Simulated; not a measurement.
## CsCaF$_{3}$: strain energy, fitted

CsCaF$_{3}$, Pm-3m, a = 4.579 Å. The structure is a Materials Project entry; whether it is the stable form wasn't checked. The program: PBE, PAW, 420 eV, Γ-centred 6×6×6 mesh on 5 atoms, Gaussian smearing 0.02 eV; no spin polarisation. Series: shear of c along a, cell held, atoms fixed by symmetry; x is the strain in per cent (engineering shear). y is the free energy over the unstrained cell, V0 = 19.202 Å³/atom. Symmetry makes y even in x.

```tsv
x (%)	y (meV/atom)
0.0	0.00
2.0	0.59
4.0	2.24
6.0	5.03
8.0	8.93
12.0	?
```

**Question.** Fit y = c2 x² + c4 x⁴ to the other rows, turn c2 into a modulus, and predict the missing energy.

**Answer.** Least squares on the rows shown. y = 0.14034 x² − 1.3014×10⁻⁵ x⁴. In eV per unit strain² c2 is 1.403; this is the shear stiffness (E = ½ C V0 γ²): 2 × 1.403 × 160.2 / (19.202) = 23 GPa. At x = 12.0 the fit asked for gives 19.94 meV/atom. The run gave 20.28 meV/atom, so the fit is 0.34 meV/atom too low, 1.7 % of the span of the series, against an rms of 0.01 meV/atom on the fitted rows. The row lies outside the fitted range. With a term in x⁶ added, a fit to the same known rows predicts 21.37 meV/atom, which misses by about as much or more on the other side: the known rows don't fix the higher terms.

Symmetry holds off the tilts and polar distortions that many cubic perovskites undergo.

Timing: 12 of the runs behind this (inputs of 5 atoms) took 2.1 to 20 s of wall time each (median 8.1 s), on one thread of Intel Xeon Platinum 8375C (Ice Lake). Launch command: `dft run input.yaml --threads 1 --pin off --max-ram 2560MiB --backend cpu --events-out ev --progress --plain --runs-dir out`. The hosts were shared, and the program was a development build.
